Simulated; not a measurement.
Crystal: BiO.

```
CELL_PARAMETERS angstrom
1.99990 1.15464 3.12233
-1.99990 1.15464 3.12233
0.00000 -2.30928 3.12233
ATOMIC_POSITIONS crystal
Bi 0.00727 0.00727 0.00727
O 0.26773 0.26773 0.26773
```

The cell comes from a database or a generator and needn't be the stable form of this composition.

Base run:

| Item | Value |
| --- | --- |
| Program | unnamed code |
| Functional | r2SCAN |
| Potentials or basis | all-electron LAPW, scalar-relativistic |
| Cutoff | 295 eV |
| Density cutoff | 1181 eV |
| Basis error allowed | 0.001 eV/atom |
| k mesh | 8 × 8 × 8 |
| Occupations | fermi-dirac, width 0.05 eV |
| Spin | no spin polarisation |

Its results: band gap on the k mesh none (metal or under the smearing width); pressure -2.0 GPa.

The run is repeated on the same cell with these changes: functional from r2SCAN to RPBE; occupations from fermi-dirac, width 0.05 eV to gaussian, width 0.1 eV. What comes out?

Band gap on the k mesh none (metal or under the smearing width); pressure 2.5 GPa.

Caveats: spin-orbit coupling is left out, which moves the levels of the heavy elements; an odd number of electrons without spin polarisation forces a metal; a magnetic or distorted state may lie lower.

Not every run made on this cell is shown here.

Wall time of the runs with 2 atoms in the input: r2SCAN band structure, 52 s on one thread of Arm Neoverse V2; RPBE single point, 52 s on one thread of Intel Xeon at 2.7 GHz. The times give a sense of scale, and aren't a controlled comparison. The hosts were shared, and the program was a development build.
